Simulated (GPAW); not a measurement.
# AlCo (Pm-3m) in GPAW: further runs, part 2 of 3

GPAW 26.7.0.

## Step 4: Band structure, PBEsol+U, collinear spin, ferromagnetic start

Contents of run.py:

```python
from ase import Atoms
from ase.dft.bandgap import bandgap
from ase.io import write
from ase.units import GPa
from gpaw import GPAW, PW, setup_paths

setup_paths.insert(0, '.')

atoms = Atoms(['Co', 'Al'],
              cell=[[2.81940321, 0.0, 0.0],
                    [0.0, 2.81940321, 0.0],
                    [0.0, 0.0, 2.81940321]],
              scaled_positions=[[0.5, 0.5, 0.5],
                                [0.0, 0.0, 0.0]],
              pbc=True)
atoms.set_initial_magnetic_moments([2.0, 0.0])

calc = GPAW(mode=PW(600),
            xc='PBEsol',
            kpts={'size': (9, 9, 9), 'gamma': True},
            occupations={'name': 'fermi-dirac', 'width': 0.05},
            setups={'Co': ':d,8.0'},
            nbands=15,
            convergence={'density': 1e-05, 'energy': 1e-05},
            maxiter=150,
            txt='gpaw.txt')
atoms.calc = calc
energy = atoms.get_potential_energy()
forces = atoms.get_forces()
stress = atoms.get_stress()
calc.write('gs.gpw')
write('result.traj', atoms)
print(f'Energy: {energy:.6f} eV')
print('Forces (eV/A):')
print(forces.round(4))
print('Stress (GPa):', (stress / GPa).round(3))
print('Moments:', calc.get_magnetic_moments().round(3))
print('Fermi level:', round(calc.get_fermi_level(), 4), 'eV')
print(f'Gap: {bandgap(calc)[0]:.4f} eV, direct: {bandgap(calc, direct=True)[0]:.4f} eV')

path = atoms.cell.bandpath('GXMGRX,MR', npoints=100, eps=1e-4)
bs_calc = calc.fixed_density(kpts=path, symmetry='off', nbands=24,
                             convergence={'bands': 'CBM+6.0', 'eigenstates': 1e-6}, txt='bands.txt')
bs = bs_calc.band_structure()
bs.write('bs.json')
print(f'Gap on the path: {bandgap(bs_calc)[0]:.4f} eV')
```

Potentials or basis: PAW data sets generated in the run's folder for this functional, pw.

Run with:

```console
gpaw-setup -f PBEsol Al Co
OMP_NUM_THREADS=1 python run.py
```

gpaw.txt:

```text
__  _  _
 | _ |_)|_||  |
 |__||  | ||/\| - 26.7.0

Input parameters:
  mode=PW(ecut=600.0),
  convergence={'density': 1e-05, 'energy': 1e-05},
  kpts=MonkhorstPack(size=(9, 9, 9), gamma=True),
  maxiter=150,
  nbands=15,
  occupations=Occupations(name='fermi-dirac', width=0.05),
  setups={'Co': ':d,8.0'},
  xc=XC(name='PBEsol')

Diagonalizing LCAO Hamiltonian
Converting LCAO to pw mode
   .------.
  /|      |
 * |  Co  |
 | .------.
 |/      /
 Al-----*

Atoms  # Å, Bohr magnetons
|   | symbol |        x |        y |        z |    initial magnetic moments |
|---|--------|----------|----------|----------|-----------------------------|
| 0 |     Co | 1.409702 | 1.409702 | 1.409702 | ( 0.0000,  0.0000,  2.0000) |
| 1 |     Al | 0.000000 | 0.000000 | 0.000000 | ( 0.0000,  0.0000,  0.0000) |

Unit cell  # Å
| periodic |        x |        y |        z |  lengths |    angles |
|----------|----------|----------|----------|----------|-----------|
|      yes | 2.819403 | 0.000000 | 0.000000 | 2.819403 | 90.000000 |
|      yes | 0.000000 | 2.819403 | 0.000000 | 2.819403 | 90.000000 |
|      yes | 0.000000 | 0.000000 | 2.819403 | 2.819403 | 90.000000 |

Number of symmetries: 48
Symmetry operations  # r_c * U_cc + t_c -> r_c
|    | kind |            matrix            |
|----|------|------------------------------|
|  0 |  E   |  1, 0, 0,  0, 1, 0,  0, 0, 1 |
[... 199 lines left out ...]
|iter:  15| |   -8.902814c| -7.89c| -4.05 |  +1.5906|
|iter:  16| |   -8.902815c| -8.07c| -4.33 |  +1.5909|
|iter:  17| |   -8.902815c| -8.72c| -5.17c|  +1.5909|

Converged in 17 steps
Energy contributions relative to reference atoms: (reference = -44458.988219)

Energy contributions:
  Kinetic:          60.913825
  Coulomb:         -47.923365
  Zero:             -0.250501
  External:          0.000000
  Xc:              -21.639849
  Entropy:          -0.005851
  Spinorbit:         0.000000
  ----------------------------
  Free energy:      -8.905740
  Extrapolated:     -8.902815

dipole moment: (-4.817715, -4.817715, -4.817715)  # |e|*Ang

Total magnetic moment: (0.000000, 0.000000, 1.590931)

Local magnetic moments
|        x |        y |         z |
|----------|----------|-----------|
| 0.000000 | 0.000000 |  1.732455 |  # Co   0
| 0.000000 | 0.000000 | -0.068607 |  # Al   1

Fermi level: 11.198
Eigenvalues  # (at kpt = [0.000, 0.000, 0.000])
| band index |      eig [eV] | occ [0-1] |      eig [eV] | occ [0-1] |
|------------|---------------|-----------|---------------|-----------|
|          0 |        -0.862 |     1.000 |        -0.900 |     1.000 |
|          1 |         3.826 |     1.000 |         8.190 |     1.000 |
|          2 |         3.826 |     1.000 |         8.190 |     1.000 |
|          3 |         6.708 |     1.000 |         8.190 |     1.000 |
|          4 |         6.708 |     1.000 |        11.062 |     0.938 |
|          5 |         6.708 |     1.000 |        11.062 |     0.938 |
|          6 |        16.645 |     0.000 |        16.550 |     0.000 |
|          7 |        16.645 |     0.000 |        16.550 |     0.000 |
|          8 |        16.645 |     0.000 |        16.550 |     0.000 |
|          9 |        18.464 |     0.000 |        21.607 |     0.000 |
|         10 |        18.464 |     0.000 |        21.607 |     0.000 |
|         11 |        26.135 |     0.000 |        26.542 |     0.000 |
|         12 |        32.298 |     0.000 |        32.245 |     0.000 |
|         13 |        32.298 |     0.000 |        32.245 |     0.000 |
|         14 |        32.298 |     0.000 |        32.245 |     0.000 |

No gap
No difference between direct/indirect transitions

Forces  # eV/Ang
|       x |       y |       z |
|---------|---------|---------|
| 0.00000 | 0.00000 | 0.00000 |  # Co   0
| 0.00000 | 0.00000 | 0.00000 |  # Al   1

Stress tensor  # eV/Ang^3
|         x |         y |         z |
|-----------|-----------|-----------|
| -0.204118 | -0.000000 |  0.000000 |
| -0.000000 | -0.204118 |  0.000000 |
|  0.000000 |  0.000000 | -0.204118 |

# Writing to gs.gpw (mode='')
```

stdout:

```text
Energy: -8.902815 eV
Forces (eV/A):
[[0. 0. 0.]
 [0. 0. 0.]]
Stress (GPa): [-32.703 -32.703 -32.703   0.      0.     -0.   ]
Moments: [ 1.732 -0.069]
Fermi level: 11.1981 eV
Gap: 0.0000 eV, direct: 0.0000 eV
Gap on the path: 0.0000 eV
```

bands.txt:

```text
Diagonalizing LCAO Hamiltonian
Converting LCAO to pw mode
convergence criteria:
- Maximum integral of absolute [eigenst]ate change: 1e-06 eV^2 / valence electron
maximum number of iterations: 150

SCF iterations
|iter     | |      energy | eigst |  dens |  magmom |
[... 107 lines left out ...]
         [0.5       , 0.5       , 0.23076923],
         [0.5       , 0.5       , 0.26923077],
         [0.5       , 0.5       , 0.30769231],
         [0.5       , 0.5       , 0.34615385],
         [0.5       , 0.5       , 0.38461538],
         [0.5       , 0.5       , 0.42307692],
         [0.5       , 0.5       , 0.46153846],
         [0.5       , 0.5       , 0.5       ]])),
  maxiter=150,
  nbands=24,
  occupations=Occupations(name='fermi-dirac', width=0.05),
  setups={'Co': ':d,8.0'},
  symmetry=Symmetry(point_group=False, time_reversal=False),
  xc=XC(name='PBEsol')
```

Run time: 44 s. Hardware: 1 thread of Arm Neoverse V1, shared host; peak memory 0.24 GiB.

What came out:

| Property | Result |
| --- | --- |
| Free energy | -8.9057 eV |
| Pressure | 32.7 GPa |
| Band gap along the path | none (metal or under the smearing width) |
| Net moment | 1.59 μB per cell |
| Site moments | Co +1.73; Al -0.07 μB |

Levels at the corners of the path, in eV from the Fermi level:
Spin up:
| point | band 5 | band 6 | band 7 | band 8 | band 9 | band 10 |
| --- | --- | --- | --- | --- | --- | --- |
| Γ | -4.49 | -4.49 | 5.45 | 5.45 | 5.45 | 7.27 |
| X | -5.18 | -4.40 | -4.04 | 7.81 | 10.07 | 10.07 |
| M | -5.05 | -3.50 | -3.50 | 0.50 | 1.47 | 12.52 |
| Γ | -4.49 | -4.49 | 5.45 | 5.45 | 5.45 | 7.27 |
| R | -5.28 | 1.55 | 1.55 | 1.55 | 3.73 | 3.73 |
| X | -5.18 | -4.40 | -4.04 | 7.81 | 10.07 | 10.07 |
| M | -5.05 | -3.50 | -3.50 | 0.50 | 1.47 | 12.52 |
| R | -5.28 | 1.55 | 1.55 | 1.55 | 3.73 | 3.73 |
Spin down:
| point | band 1 | band 2 | band 3 | band 4 | band 5 | band 6 | band 7 | band 8 | band 9 | band 10 |
| --- | --- | --- | --- | --- | --- | --- | --- | --- | --- | --- |
| Γ | -12.10 | -3.01 | -3.01 | -3.01 | -0.14 | -0.14 | 5.35 | 5.35 | 5.35 | 10.41 |
| X | -7.75 | -7.26 | -3.85 | -3.85 | -2.89 | 1.45 | 5.24 | 7.56 | 10.06 | 10.06 |
| M | -6.97 | -3.67 | -3.67 | -3.57 | -3.57 | -1.92 | 2.20 | 5.22 | 5.77 | 12.28 |
| Γ | -12.10 | -3.01 | -3.01 | -3.01 | -0.14 | -0.14 | 5.35 | 5.35 | 5.35 | 10.41 |
| R | -5.86 | -5.86 | -5.86 | 1.67 | 1.67 | 1.67 | 3.58 | 4.21 | 4.21 | 4.21 |
| X | -7.75 | -7.26 | -3.85 | -3.85 | -2.89 | 1.45 | 5.24 | 7.56 | 10.06 | 10.06 |
| M | -6.97 | -3.67 | -3.67 | -3.57 | -3.57 | -1.92 | 2.20 | 5.22 | 5.77 | 12.28 |
| R | -5.86 | -5.86 | -5.86 | 1.67 | 1.67 | 1.67 | 3.58 | 4.21 | 4.21 | 4.21 |

Caveat: the pressure on the cell as given is tens of GPa; the U is typed as a test and isn't derived for this compound. The state reached can hang on the start; a lower one may exist.

## Step 5: Band structure, LDA, collinear spin, ferromagnetic start

run.py: that of step 4 with these lines changed.

```diff
@@ -4,5 +4,3 @@
 from ase.units import GPa
-from gpaw import GPAW, PW, setup_paths
-
-setup_paths.insert(0, '.')
+from gpaw import GPAW, PW
 
@@ -18,6 +16,5 @@
 calc = GPAW(mode=PW(600),
-            xc='PBEsol',
+            xc='LDA',
             kpts={'size': (9, 9, 9), 'gamma': True},
             occupations={'name': 'fermi-dirac', 'width': 0.05},
-            setups={'Co': ':d,8.0'},
             nbands=15,
@@ -40,3 +37,3 @@
 
-path = atoms.cell.bandpath('GXMGRX,MR', npoints=100, eps=1e-4)
+path = atoms.cell.bandpath('GXMGRX,MR', npoints=60, eps=1e-4)
 bs_calc = calc.fixed_density(kpts=path, symmetry='off', nbands=24,
```

Potentials or basis: the program's PAW data sets (release 1.2.1) made for this functional, pw.

Run with:

```console
OMP_NUM_THREADS=1 python run.py
```

It took 22 s on 1 thread of Arm Neoverse V2, shared host; peak memory 0.2 GiB.

The run converged. Its results:

```yaml
Free_energy: -14.9434 eV
Pressure: -4.7 GPa
Band_gap_along_the_path: none (metal or under the smearing width)
Net_moment: 0.00 μB per cell
```

Levels at the corners of the path, in eV from the Fermi level:
Spin up:
| point | band 4 | band 5 | band 6 | band 7 | band 8 | band 9 |
| --- | --- | --- | --- | --- | --- | --- |
| Γ | -0.80 | -0.80 | -0.80 | 6.12 | 6.12 | 6.12 |
| X | -1.73 | -1.73 | -0.68 | 0.19 | 8.58 | 10.78 |
| M | -2.71 | -1.52 | -1.52 | -0.25 | 2.50 | 3.74 |
| Γ | -0.80 | -0.80 | -0.80 | 6.12 | 6.12 | 6.12 |
| R | -0.21 | -0.21 | 2.40 | 2.40 | 2.40 | 4.34 |
| X | -1.73 | -1.73 | -0.68 | 0.19 | 8.58 | 10.78 |
| M | -2.71 | -1.52 | -1.52 | -0.25 | 2.50 | 3.74 |
| R | -0.21 | -0.21 | 2.40 | 2.40 | 2.40 | 4.34 |
Spin down:
| point | band 4 | band 5 | band 6 | band 7 | band 8 | band 9 |
| --- | --- | --- | --- | --- | --- | --- |
| Γ | -0.80 | -0.80 | -0.80 | 6.12 | 6.12 | 6.12 |
| X | -1.73 | -1.73 | -0.68 | 0.19 | 8.58 | 10.78 |
| M | -2.71 | -1.52 | -1.52 | -0.25 | 2.50 | 3.74 |
| Γ | -0.80 | -0.80 | -0.80 | 6.12 | 6.12 | 6.12 |
| R | -0.21 | -0.21 | 2.40 | 2.40 | 2.40 | 4.34 |
| X | -1.73 | -1.73 | -0.68 | 0.19 | 8.58 | 10.78 |
| M | -2.71 | -1.52 | -1.52 | -0.25 | 2.50 | 3.74 |
| R | -0.21 | -0.21 | 2.40 | 2.40 | 2.40 | 4.34 |

Caveat: the starting moments collapsed, and a magnetic state may lie lower.

(Part 2 of 3 ends here.)
